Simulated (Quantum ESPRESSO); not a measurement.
Crystal: LaC2.

```
La C
1.0
    -1.96700    1.96700    3.28600
     1.96700   -1.96700    3.28600
     1.96700    1.96700   -3.28600
La C
1 2
Cartesian
  0.0000 0.0000 0.0000
  0.0000 0.0000 3.9235
  0.0000 0.0000 2.6485
```

Base run:

| Item | Value |
| --- | --- |
| Program | Quantum ESPRESSO 7.5 |
| Functional | LDA |
| Potentials or basis | GBRV 1.5 LDA |
| Cutoff | 612 eV |
| Density cutoff | 4898 eV |
| k mesh | 10 × 10 × 10 |
| Occupations | fermi-dirac, width 0.05 eV |
| Spin | no spin polarisation |

Its results: band gap on the k mesh none (metal or under the smearing width); pressure -3.7 GPa; largest force 0.903 eV/Å.

Task: The run is repeated on the same cell with these changes: functional from LDA to PBEsol; potentials or basis from GBRV 1.5 LDA to GBRV 1.5 PBEsol. What comes out?

Result: Band gap on the k mesh none (metal or under the smearing width); pressure -0.8 GPa; largest force 1.524 eV/Å.

Caveats: some levels on the path didn't converge; forces of over 1 eV/Å show positions far from the minimum, so gaps and moduli don't describe the material at rest (some runs).

Not every run made on this cell is shown here.

Wall-clock times with 3 atoms in the input: LDA band structure, 58 s; PBEsol band structure, 66 s. They ran on 2 MPI ranks of Arm Neoverse V2. The times give a sense of scale, and aren't a controlled comparison. The hosts were shared with other jobs.
